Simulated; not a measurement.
## Two-dimensional strain map in YMg

All numbers below come from DFT PBEsol, scalar-relativistic, plane waves, PAW. Settings: plane waves to 420 eV, k-mesh 18×18×18 (Γ-centred), Gaussian smearing 0.15 eV. No spin polarisation. Energies are free energies at this smearing, counted from the undisturbed cell; pressure is positive in compression.

Reference structure (as given, not relaxed at this level; it stands at -1.4 GPa, and it needn't be the usual structure):

```yaml
crystal:
  lattice:
    - [1.73343, 1.00080, 5.54235]
    - [-1.73343, 1.00080, 5.54235]
    - [0.00000, -2.00159, 5.54235]
  atoms:
    - { symbol: Y, position: [0.50000, 0.50000, 0.50000] }
    - { symbol: Mg, position: [0.00000, 0.00000, 0.00000] }
```

The cell is strained by p along both x and y and by q along z, fractional coordinates fixed. Points are written (p, q).

Energy above the undisturbed cell in meV/atom (a dash: not computed):

```csv
p \ q,-0.030,-0.015,0.000,0.030
-0.030,3.2,0.6,1.0,10.0
0.000,-6.8,–,0.0,16.7
0.030,6.8,–,22.0,45.9
```

Pressure in GPa:

| p \ q | -0.030 | -0.015 | 0.000 | 0.030 |
| --- | --- | --- | --- | --- |
| -0.030 | 2.1 | 1.3 | 0.6 | -0.6 |
| 0.000 | -0.2 | – | -1.4 | -2.4 |
| 0.030 | -2.1 | – | -3.1 | -3.9 |

Time and hardware: 10 of the runs behind this (PBEsol single point; inputs of 2 atoms) needed 10 to 14 s of wall time each (median 12 s), on one thread (processor not recorded). The program was a development build.
